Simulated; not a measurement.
Runs of the program on HgS. It takes space group F-43m (No. 216, cubic). Conventional cell: a = 5.852 Å, b = 5.852 Å, c = 5.852 Å, α = 90.00°, β = 90.00°, γ = 90.00°. Hg (site symmetry -43m) has 4 S at 2.53 Å as nearest neighbours. S (site symmetry -43m) has 4 Hg at 2.53 Å as nearest neighbours. Measurements of this composition are mostly on another form, of space group No. 152.

| task | level | cell | k mesh | cutoff (eV) | smearing | basis error allowed | gap on the mesh (eV) | pressure (GPa) | relaxed volume (Å³/atom) |
| --- | --- | --- | --- | --- | --- | --- | --- | --- | --- |
| single point | PBE | as given | 8 × 8 × 8 | 249 | gaussian 0.019 eV | 0.001 eV/atom | none | 4.3 | - |
| single point | PBE | as given | 6 × 6 × 6 | 218 | fermi-dirac 0.06 eV | 0.003 eV/atom | none | 4.3 | - |
| relaxation of cell and atoms | PBEsol | relaxed | 8 × 8 × 8 | - | fermi-dirac 0.05 eV | 0.001 eV/atom | - | 0.0 | 25.38 |
| single point | LDA | as given | 8 × 8 × 8 | 249 | gaussian 0.02 eV | 0.001 eV/atom | none | (a) | - |
| elastic constants | PBEsol | as given | 6 × 6 × 6 | 267 | fermi-dirac 0.05 eV | 0.001 eV/atom | none | 0.8 | - |
| relaxation of cell and atoms | revPBE+D4 | relaxed | 8 × 8 × 8 | - | fermi-dirac 0.05 eV | 0.001 eV/atom | - | 0.0 | 25.79 |

Alike in all rows: potentials or basis all-electron LAPW, scalar-relativistic; no spin polarisation.

Task: Estimate the missing entries.

Result: (a) -1.3.

Caveats: the k mesh is thin for a metal, which can move the energy by tens of meV per atom (some runs); a metal's response needs a denser mesh (some runs); elastic constants of metals need much finer meshes, so these are rough (some runs).

A k mesh can miss the band edges, and the runs leave out spin-orbit coupling on Hg.

A gap of «none» marks a metal or a gap under the smearing width.

The runs don't all hold the same shells in valence.

Wall-clock times with 2 atoms in the input: PBE single point (2 runs), 7.2 to 17 s each; LDA single point, 17 s; PBEsol cell relaxation, 33 s; revPBE+D4 cell relaxation, 33 s; PBEsol elastic-constant run, 1.7 min. They ran on one thread of Arm Neoverse V1. Launch command: `dft run input.yaml --threads 1 --pin off --max-ram 3072MiB --backend cpu --events-out ev --progress --plain --runs-dir out`. Each time covers all that its run computed. The hosts were shared, so the times are rough. The program was a development build.
